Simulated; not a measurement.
Calculated ¹³⁹La nuclear quadrupole resonance for LaF3

Cell: a computed structure from the Materials Project (it need not be an observed phase).

```cif
data_LaF3
_symmetry_space_group_name_H-M 'P-3c1'
_symmetry_Int_Tables_number 165
_cell_length_a 7.1672
_cell_length_b 7.1672
_cell_length_c 7.3318
_cell_angle_alpha 90.000
_cell_angle_beta 90.000
_cell_angle_gamma 120.000
loop_
_atom_site_label
_atom_site_type_symbol
_atom_site_symmetry_multiplicity
_atom_site_Wyckoff_symbol
_atom_site_fract_x
_atom_site_fract_y
_atom_site_fract_z
La La 6 f 0.3418 0.3418 0.7500
F7 F 2 a 0.0000 0.0000 0.7500
F9 F 4 d 0.3333 0.6667 0.8177
F13 F 12 g 0.3119 0.9440 0.5814
```

One atom of each set is listed.

Computed with an electronic-structure code: DFT, PBE, plane waves and PAW, scalar-relativistic, 420 eV cutoff, Γ-centred 4×4×3 k-points, Fermi–Dirac smearing 0.02 eV.

¹³⁹La: I = 7/2, Q = 206.0 mb (year-2017 value). Static lattice, zero field.

Question: At which frequencies do the ¹³⁹La NQR lines lie?

Answer: For I = 7/2 and η = 0 the lines are |C_Q|/14 times 1, 2 and 3; η shifts the lowest up most.

```
site  atoms  V_zz (10²¹ V/m²)  C_Q (MHz)     η  line frequencies (MHz)
  La      6             -3.25      -16.2  0.86        2.12, 2.77, 3.19
```

Without spin–orbit coupling (the program notes it for La) the gradients can shift by some per cent, and by up to a factor of two, as the program warns.

The run behind this (24 atoms in its input) took 43 s of wall time on one thread of Arm Neoverse V1, with a peak memory of 0.76 GiB. Launch command: `dft run input.yaml --threads 1 --pin off --max-ram 3072MiB --backend cpu --events-out ev --progress --plain --runs-dir out`. The host was shared, so the time is rough. The program was a development build.
